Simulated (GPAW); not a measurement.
Wanted: an ASE script for a GPAW 26.7.0 run.

```
Task                : relaxation of cell and atoms
Functional          : PBE
Dispersion          : D4
Potentials or basis : GPAW PAW data sets (gpaw-data 1.2.1)
Cutoff              : 800 eV
Basis               : pw
k mesh              : 10 × 10 × 10
Occupations         : fermi-dirac, width 0.05 eV
Spin                : no spin polarisation
Target pressure     : 10 GPa
Maxiter             : 150
Optimizer           : LBFGS
Fmax                : 0.05 eV/Å
Max steps           : 100
Target pressure     : 10 GPa
Convergence         : density=1e-05 forces=0.0001
```

The structure of BAs lies in POSCAR:

```
BAs
1.0
    0.0000000000      2.3885000000      2.3885000000
    2.3885000000      0.0000000000      2.3885000000
    2.3885000000      2.3885000000      0.0000000000
As B
1 1
Direct
    0.7500000000      0.7500000000      0.7500000000
    0.0000000000      0.0000000000      0.0000000000
```

These files were run (other wordings do the same):

run.py

```python
from ase.calculators.mixing import SumCalculator
from ase.filters import FrechetCellFilter
from ase.io import read, write
from ase.optimize import LBFGS
from ase.units import GPa
from dftd4.ase import DFTD4
from gpaw import GPAW, PW

atoms = read('POSCAR')

calc = GPAW(mode=PW(800),
            xc='PBE',
            kpts={'size': (10, 10, 10), 'gamma': True},
            occupations={'name': 'fermi-dirac', 'width': 0.05},
            nbands=11,
            convergence={'density': 1e-05, 'forces': 0.0001},
            maxiter=150,
            txt='gpaw.txt')
atoms.calc = SumCalculator([calc, DFTD4(method='pbe')])
opt = LBFGS(FrechetCellFilter(atoms, scalar_pressure=10 * GPa), trajectory='relax.traj', logfile='-')
done = opt.run(fmax=0.05, steps=100)
calc.write('gs.gpw')
write('result.traj', atoms)
print('Converged:', done)
print('Cell:', atoms.cell.cellpar().round(4))
print('Volume:', round(atoms.get_volume(), 4))
print(atoms.get_scaled_positions().round(5))
```

Potentials or basis: GPAW PAW data sets (gpaw-data 1.2.1), pw.

The run is started by

```console
$ OMP_NUM_THREADS=1 python run.py
```

Results of the run:

| Quantity | Value |
| --- | --- |
| Relaxed volume | 12.71 Å³/atom |
| Relaxed cell | a = 3.300 Å, b = 3.300 Å, c = 3.300 Å, α = 60.00°, β = 60.00°, γ = 60.00° |
| Space group after relaxing (to 0.05 Å) | F-43m (No. 216) |
| Energy change on relaxing (the enthalpy is what falls) | +24.2 meV/atom |
| Ionic steps | 4 |
| Pressure after relaxing | 10.0 GPa |
| Band gap on the k mesh | 1.11 eV, indirect (least direct gap 3.39 eV) |
| Dispersion energy per atom | -0.403 eV |

Caveat: the real-space grid changes only in steps as the cell moves.

Run time: 97 s on 1 thread of Arm Neoverse V2, on a shared host, peak memory 0.31 GiB.
